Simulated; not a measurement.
## ScCuO₂: energy less free atoms and pressure against volume scale

Results calculated with an electronic-structure code, not measured. Periodic Kohn-Sham DFT of a crystal at fixed atoms, scaled to volume_scale times the given cell; pressure positive in compression, energy less spherical unpolarised free atoms, largest_vzz the field gradient of largest size among the nuclei.

The cell before it is scaled or strained (space group R-3m, No. 166):
```
ScCuO2
1.0
      1.6077     0.9282     5.6963
     -1.6077     0.9282     5.6963
      0.0000    -1.8565     5.6963
Sc Cu O
1 1 2
Direct
  0.50000 0.50000 0.50000
  0.00000 0.00000 0.00000
  0.10520 0.10520 0.10520
  0.89480 0.89480 0.89480
```

Settings of every row: method all-electron LAPW; functional PBEsol; relativity scalar; k mesh 12x12x12; filling fermi-dirac; smearing width 0.05 eV; basis error target 1 meV/atom; nucleus gaussian.

Atom start moment: 0 on all atoms.

```
row  volume scale  V (Å³/atom)  energy less free atoms (eV/atom)  pressure (GPa)
  1          0.96       12.241                           -7.3271           3.659
  2          0.99       12.624                           -7.3297          -1.336
  3             1       12.752                            -7.328          -2.828
  4          1.02       13.006                                 ?               ?
  5          1.06       13.516                           -7.2958         -10.256
```

Question: what energy less free atoms and pressure should row 4 give?

Worked fit of energy less free atoms. Take u = (V_r/V)^(2/3) − 1 with V_r = 12.688 Å³ an atom, which is twice the finite (Eulerian) strain; such expansions in the strain, on which the Birch-Murnaghan equation of state is built, carry the rest volume and the bulk modulus. The shown rows have u = 0.0242, 0.00338, -0.00335, -0.04127. Least squares give energy less free atoms = −7.329 − 0.248 × u + 13.483 × u² eV/atom; a straight line predicts inner rows, each left out in turn, worse (root mean square 0.0088 against 3.5e-05 eV/atom). All shown rows lie on it to the printed digit. Its lowest point lies at u = 0.0092, or V = 12.51 Å³ an atom, and the curvature there gives the bulk modulus at fixed shape and fractions, B = (4/9)(1 + u)² E″(u)/V = 156 GPa. Letting shape and atoms relax would as a rule lower it, by much in layered, chain or molecular crystals. The withheld row has u = -0.01637, so the fit gives −7.329 − 0.248 × (-0.01637) + 13.483 × (-0.01637)² = -7.3213 eV/atom.

The calculation gave -7.3213 eV/atom. The fit meets it to the printed digit.

Worked fit of pressure. Take u = (V_r/V)^(2/3) − 1 with V_r = 12.688 Å³ an atom, which is twice the finite (Eulerian) strain; such expansions in the strain, on which the Birch-Murnaghan equation of state is built, carry the rest volume and the bulk modulus. The shown rows have u = 0.0242, 0.00338, -0.00335, -0.04127. Least squares give pressure = −2.092 + 222.902 × u + 607.92 × u² GPa; a straight line predicts inner rows, each left out in turn, worse (root mean square 0.4 against 0.0085 GPa). The rows lie off it by 0.001, -0.004, 0.004, 0.000. The pressure vanishes at u = 0.0092, or V = 12.52 Å³ an atom, and there the bulk modulus at fixed shape and fractions is B = −V dP/dV = (2/3)(1 + u) dP/du = 157 GPa. Letting shape and atoms relax would as a rule lower it, by much in layered, chain or molecular crystals. The withheld row has u = -0.01637, so the fit gives −2.092 + 222.902 × (-0.01637) + 607.92 × (-0.01637)² = -5.578 GPa.

The calculation gave -5.579 GPa. The fit lies 0.001 GPa (0.0072 % of the column's range) above it, one unit of the last digit.

Timing: 5 timed runs behind this (inputs of 4 atoms) needed 3.1 to 5.3 min of wall time each (median 3.2 min), on one thread of Arm Neoverse V1 or Arm Neoverse V2. Launch command: `dft run input.yaml --threads 1 --pin off --max-ram 4096MiB --backend cpu --events-out ev --progress --plain --runs-dir out`. The hosts were shared with other jobs. The program was a development build.
